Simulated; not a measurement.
Two structures of Ti3O under several functionals

Plane-wave DFT with scalar-relativistic PAW potentials (420 eV, r2SCAN 500 eV). Each structure was relaxed within its symmetry at each level.
A. P-31c, 16 atoms in the computed cell, a = 5.100 Å, c = 9.373 Å; sites (symmetry × multiplicity) Ti 1 × 12, O 3.2 × 2 + 3.2 × 2
B. P6_3/mcm, 8 atoms in the computed cell, a = 5.065 Å, c = 4.846 Å; sites (symmetry × multiplicity) Ti m2m × 6, O -3.m × 2
(cells at PBEsol)

Task: Does the choice of functional change which is lower?

Result:
```csv
level,E(B) − E(A) (meV/atom),V(A) (Å³/atom),V(B) (Å³/atom)
PBEsol,104,13.19,13.46
PBE,106,13.68,13.96
r2SCAN,111,13.50,13.82
```

No: at every level A is lower; the difference varies by 7 meV/atom between levels.

Spin polarisation was left out, and a magnetic state may lie lower.

Time and hardware: 6 timed runs behind this (inputs of 8 to 16 atoms) took 2.6 to 11 min of wall time each (median 4.2 min), on 1 to 4 threads of various AMD EPYC, Arm Neoverse and Intel Xeon processors. The hosts were shared with other jobs. The program was a development build.
